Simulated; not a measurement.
This run on AgI needs a look.

Contents of input.yaml:

```yaml
crystal:
  lattice: { a: 6.6453538, b: 6.6453538, c: 6.6453538, alpha: 90.0, beta: 90.0, gamma: 90.0 }
  space_group: 225
  setting: { hermann_mauguin: Fm-3m }
  reduce_to_primitive: true
  atoms:
    - { symbol: I, position: [0.5, 0.0, 0.0] }
    - { symbol: Ag, position: [0.0, 0.0, 0.0] }
kpoints:
  mp_grid: { grid: [8, 8, 8] }
scf:
  occupations: { method: fermi_dirac, width: 0.025 }
  max_iter: 75
hamiltonian:
  xc: pbe
  dispersion: d3bj
  pseudopotentials: { kind: all_electron, lapw: { basis_error: 0.001 } }
  hubbard: { sites: [{ species: Ag, l: d, u_eff: 40.0 }] }
output:
  forces: true
  stress: true
  eigenvalues: true
  dos: { projected: false, de: 0.1, e_range: [-10, 10] }
```

Potentials or basis: all-electron LAPW, scalar-relativistic.

Launch:

```console
$ dft run input.yaml --threads 1 --pin off --max-ram 2560MiB --backend cpu --events-out ev --progress --plain --runs-dir out
```

Output:

```text
Warning: RAYON_NUM_THREADS=1 ignored (pool sized by the plan → 1); use --threads N
crystal.space_group: 225 is read as Fm-3m: the typed cell holds I4Ag4 (I 4b, Ag 4a). Least distances (Å): I–I 4.699, I–Ag 3.323, Ag–Ag 4.699
crystal.space_group generates its sites in this order, which a site index counts, at these fractional coordinates of the primitive cell where crystal.reduce_to_primitive is true, and else of the cell that is read (crystal.supercell repeats the list replica by replica, and crystal.defects acts on that): 0: I [0.500000, 0.500000, 0.500000]; 1: Ag [0.000000, 0.000000, 0.000000];
I: projections on atomic orbitals take those of the free atom 1s2 2s2 2p6 3s2 3p6 3d10 4s2 4p6 4d10 5s2 5p5, of charge +0.00 (hamiltonian.pseudopotentials.projection_atoms)
Ag: projections on atomic orbitals take those of the free atom 1s2 2s2 2p6 3s2 3p6 3d10 4s2 4p6 4d10 5s1, of charge +0.00 (hamiltonian.pseudopotentials.projection_atoms)
LAPW: plane waves up to 6.504 Å⁻¹, error target 1.0e-3 eV per atom; small_component_spin mean_spin; Ag in spheres of 1.711 Å, 19 of its electrons in bands, Dirac shells []; I in spheres of 1.612 Å, 25 of its electrons in bands, Dirac shells [] (how accurate: hamiltonian.pseudopotentials.lapw.basis_error, Limitations)
Engine: dft, x86_64-unknown-linux-gnu
Pseudopotentials: kind: all_electron
Pseudopotential: I, LAPW, valence charge 25, lapw/all_electron/scalar/gaussian/I, Koelling and Harmon's equation, gaussian nucleus
Pseudopotential: Ag, LAPW, valence charge 19, lapw/all_electron/scalar/gaussian/Ag, Koelling and Harmon's equation, gaussian nucleus
Functional definition: PBE
[... 39 lines left out ...]
  E_electrostatic = -685479.065924  (all electrons and nuclei)
  E_disp       = -0.618016  (pairwise vdW)
  E_smearing   = -0.000000  (= −TS)
  E_closure    = 0.000000  (closes the sum)
  E_atoms      = -338293.963069  (free atoms, spherical and without spin; not in F)
  Σ components = -338298.779862   (vs F -338298.779862, Δ=0.00e0)
  Basis errors (estimates in eV, not in F): energy 3.8e-4 per atom: plane waves 3.4e-4 (1.8e-4 summed), levels above the bands 7.5e-151, relativity 4.1e-8, radial functions 4.1e-5, core shells 2.8e-9; eigenvalues (radial functions only) 1.7e-6; not estimated: angular momenta, meshes, grids; target (lapw.basis_error) 1.0e-3; muffin-tin radii Ag 1.711 Å, I 1.612 Å
--- Forces (eV/Å), atoms counted from 1 ---
  atom   1  I     -0.00000000    -0.00000000    -0.00000000
  atom   2  Ag     0.00000000     0.00000000    -0.00000000
  max |Σ_I F_I| component: 1.61e-30 eV/Å
--- Stress (GPa, compression-positive) ---
       -4.536269      -0.000000      -0.000000
       -0.000000      -4.536269      -0.000000
       -0.000000      -0.000000      -4.536269
  P = ⅓ Tr σ = -4.5363 GPa (-45.363 kbar)
[... 5 lines left out ...]
Occupation matrices written to <dir>
```

Question: Diagnose the run.

Answer: The run converged. The input holds a flaw that was put in on purpose: an enormous or negative U (hamiltonian.hubbard = {"sites": [{"species": "Ag", "l": "d", "u_eff": 40.0}]}). The program doesn't stop on it, so the numbers can't be trusted though the run ends normally.

Run time: the run behind this (2 atoms in its input) took 6.9 s on one thread of Intel Xeon Platinum 8488C (Sapphire Rapids), with a peak memory of 0.35 GiB. The host was shared with other jobs. The program was a development build.
